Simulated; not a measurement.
**Run, PbIF**

Input file of the program:

```yaml
crystal:
  lattice:
    - [4.208295, 0.0, 0.0]
    - [0.0, 4.208295, 0.0]
    - [0.0, 0.0, 8.739556]
  atoms:
    - { symbol: Pb, position: [0.25, 0.25, 0.16392] }
    - { symbol: Pb, position: [0.75, 0.75, 0.83608] }
    - { symbol: I, position: [0.25, 0.25, 0.66297] }
    - { symbol: I, position: [0.75, 0.75, 0.33703] }
    - { symbol: F, position: [0.75, 0.25, 0.0] }
    - { symbol: F, position: [0.25, 0.75, 0.0] }
  symmetry: { tolerance: 0.0003 }
kpoints:
  mp_grid: { grid: [6, 6, 3], shift: [0, 0, 0] }
  band_path:
    path:
      - [0.0, 0.0, 0.0]
      - [0.0, 0.5, 0.0]
      - [0.5, 0.5, 0.0]
      - [0.0, 0.0, 0.0]
      - [0.0, 0.0, 0.5]
      - [0.0, 0.5, 0.5]
      - [0.5, 0.5, 0.5]
      - [0.0, 0.0, 0.5]
      - [0.0, 0.5, 0.0]
      - [0.0, 0.5, 0.5]
      - [0.5, 0.5, 0.0]
    npoints: 6
magnetization:
  spin_polarized: false
scf:
  occupations: { method: fermi_dirac, width: 0.0293 }
  lower_state_search: "off"
  max_iter: 200
hamiltonian:
  pseudopotentials: { kind: paw }
  xc: pbe
basis:
  ecutwfc: 420
  fft_grid_basis: typed
output:
  forces: true
  stress: true
  eigenvalues: true
  bader: true
  populations: true
  elf: true
  write_potential: true
  volumetric_format: npy
  dos:
    e_range: [-12, 8]
    de: 0.05
    projected: { site_lists: { F: [F], I: [I], Pb: [Pb] } }
checkpoint:
  read: saved_state
```

The run starts from an earlier solution of this cell. 

Output (shortened):

```
SCF iter   1: F=—  Δρ=4.94e-4  dr2=4.24e-4
SCF iter   2: F=—  Δρ=2.56e-4  dr2=9.82e-5
SCF iter   3: F=—  Δρ=1.29e-4  dr2=2.53e-5
SCF iter   4: F=—  Δρ=7.41e-5  dr2=7.67e-6
SCF iter   5: F=—  Δρ=1.42e-5  dr2=3.07e-7
SCF iter   6: F=-40458.7086 eV  Δρ=3.91e-6  dr2=3.29e-8
Free energy (F): -40458.7086 eV
Harris-Foulkes:  -40458.7086 eV  (|F-HF|=1.81e-8)
Internal energy: -40458.7086 eV  (E = F + TS)
E sigma→0 (E₀):  -40458.7086 eV
Fermi energy:    8.1045 eV
--- Per-component energies (eV) ---
  E_band       = -880.5271
  E_kinetic    = 1363.5577
  E_local      = -7262.4797  (includes V_loc(G=0)·N_el)
  E_nonlocal   = 665.6125
  E_hartree    = 3351.6941
  E_xc         = -859.4906
  E_vxc        = -728.8644  (∫ρ·V_xc dr)
  E_paw        = -30837.1738  (= ΣΔE_a)
  E_vpaw       = -1621.7461  (= ΣTr[D̂ρ^β])
  E_aug_tail   = 0.0042  (compensation charges beyond the density's cutoff)
  E_ewald      = -6880.4329
  E_smearing   =  0.0000  (= −TS)
--- Stress (GPa, compression-positive) ---
        2.8416       0.0000       0.0000
        0.0000       2.8416       0.0000
        0.0000       0.0000       3.0901
  P = ⅓ Tr σ = 2.9245 GPa (29.245 kbar)
--- Bader charges: 6 sites ---
  site symbol  charge [e]  shift [e]
     0     Pb      1.3023     0.0000
     1     Pb      1.3024     0.0000
     2      I     -0.5187     0.0000
     3      I     -0.5187     0.0000
     4      F     -0.7837     0.0000
     5      F     -0.7837     0.0000
```

Absolute energies hang on the potentials; compare differences alone.

Origin: a database entry at a rescaled volume.

Time and hardware: the run behind this (6 atoms in its input) took 34 s of wall time on one thread (processor not recorded). The program was a development build.
